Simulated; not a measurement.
**TaAl3: levels along high-symmetry lines**

```xyz
4
Lattice="-1.9206 1.9206 4.2701 1.9206 -1.9206 4.2701 1.9206 1.9206 -4.2701" Properties=species:S:1:pos:R:3 pbc="T T T"
Ta    0.0000    0.0000    4.2701
Al    0.0000    0.0000    0.0000
Al    0.0000    1.9206    2.1351
Al    1.9206    0.0000    2.1351
```

Atom numbers follow the list: Ta1, Al2, Al3, Al4.

Conventional cell: a = 3.841 Å, b = 3.841 Å, c = 8.540 Å, α = 90.00°, β = 90.00°, γ = 90.00°. Ta (atom 1) is surrounded by 12 Al at 2.72 to 2.87 Å. Around Al (atom 2) lie 4 Ta at 2.72 Å and 8 Al at 2.87 Å. Around Al (atom 3) lie 8 Al at 2.72 to 2.87 Å and 4 Ta at 2.87 Å.

The cell comes from COD entry 4312726, which wasn't checked; take it as a given geometry.

No spin–orbit coupling, which matters for the heavy atoms here.

All numbers below come from DFT, LDA, all-electron LAPW, scalar-relativistic.

The runs use a Γ-centred 15×15×15 k mesh, Fermi–Dirac smearing of 0.05 eV, basis error target 1 meV/atom, no spin polarisation.

Points in fractions of the reciprocal vectors of this cell: Γ (0, 0, 0), X (0, 0, 0.5), P (0.25, 0.25, 0.25), N (0, 0.5, 0), M (0.5, 0.5, -0.5), S (0.301, 0.699, -0.301), S0 (-0.301, 0.301, 0.301). The path runs Γ–X–P–N–Γ–M–S–S0–Γ. Energies are in eV from the Fermi level; (×n) counts levels within 4 meV of each other, which need not be degenerate by symmetry.

Problem. Is there a gap?

Solution. None at this level of theory (metallic, semimetallic, or a small gap that the functional closes).

Problem. List the levels between -5 and 3.5 eV at the symmetry points.

Solution. 
Γ: -4.03, -2.95, -2.85, -2.22 (×2), 0.15, 1.33 (×2), 1.64, 2.05
X: -4.11, -3.41, -3.00, -2.14, 1.06, 2.00, 2.47, 2.73, 3.17
P: -2.60 (×2), -1.66, -0.19, 1.38, 2.00
N: -4.79, -3.28, -2.25, -1.33, -0.33, 1.53, 1.64, 2.58, 3.06
M: -3.42, -1.34 (×2), -1.29, -0.04 (×2), 0.34, 2.91
S: -2.18, -1.81, -1.39, -0.23, 1.17, 1.89, 2.42, 2.95
S0: -2.18, -1.81, -1.39, -0.23, 1.17, 1.89, 2.42, 2.95

The run behind this (4 atoms in its input) took 3.1 min (wall time) on one thread of Arm Neoverse V2, with a peak memory of 1.4 GiB. The command was `dft run input.yaml --threads 1 --pin off --max-ram 4096MiB --backend cpu --events-out ev --progress --plain --runs-dir out`. The host was shared with other jobs. The program was a development build.
